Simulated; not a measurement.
**InP$_{3}$: enthalpy against pressure**

InP$_{3}$, R-3m, a = 7.523 Å, c = 10.182 Å. The structure is a COD entry; whether it is the stable form wasn't checked. The program: PBE, PAW, 420 eV, Γ-centred 6×6×6 mesh on 8 atoms, Gaussian smearing 0.10 eV; no spin polarisation. Cell and atoms are relaxed at each pressure, and no other structure is tried, so the rows at high pressure may lie past a change of phase. y is the enthalpy over the state at zero pressure; there V0 = 20.796 Å³/atom. The pressures are the targets, met within 0.02 GPa.

| P (GPa) | y (eV/atom) |
| --- | --- |
| -2.0 | ? |
| 0.0 | 0.0000 |
| 2.0 | 0.2545 |
| 5.0 | 0.6203 |
| 10.0 | 1.1976 |
| 20.0 | 2.2660 |

Task: Fit y = c1 P + c2 P² + c3 P³ to the other rows, say what c1 and c2 mean, and predict the missing value.

Result: Least squares on the rows shown. y = 0.12922 P − 0.0010976 P² + 1.5079×10⁻⁵ P³. Since dH/dP = V, c1 is V0: 0.12922 eV/GPa × 160.2 = 20.701 Å³ against 20.796; c2 = −V0/(2B0) gives B0 = 59 GPa, where a Birch–Murnaghan fit to the volumes of the same runs (not shown) gives 47 GPa: a cubic over this range folds the higher terms into c2. At P = -2.0 the fit asked for gives -0.2630 eV/atom. The run gave -0.2658 eV/atom, so the fit is 0.0028 eV/atom too high, 0.11 % of the span of the series, against an rms of 0.0002 eV/atom on the fitted rows. The row lies outside the fitted range. With a term in P⁴ added, a fit to the same known rows (none to spare) predicts -0.2648 eV/atom, so most of the miss is curvature that the known rows already hold.

Run times: 6 of the runs behind this (inputs of 8 atoms) took 19 to 60 s of wall time each (median 55 s), on 2 threads of Intel Xeon 6975P-C (Granite Rapids) or Intel Xeon at 2.7 GHz. Among them: PBE cell relaxation, 19 s. Launch command of the longest: `dft run input.yaml --threads 2 --pin off --max-ram 5120MiB --backend cpu --events-out ev --progress --plain --runs-dir out`. The hosts were shared, and the program was a development build.
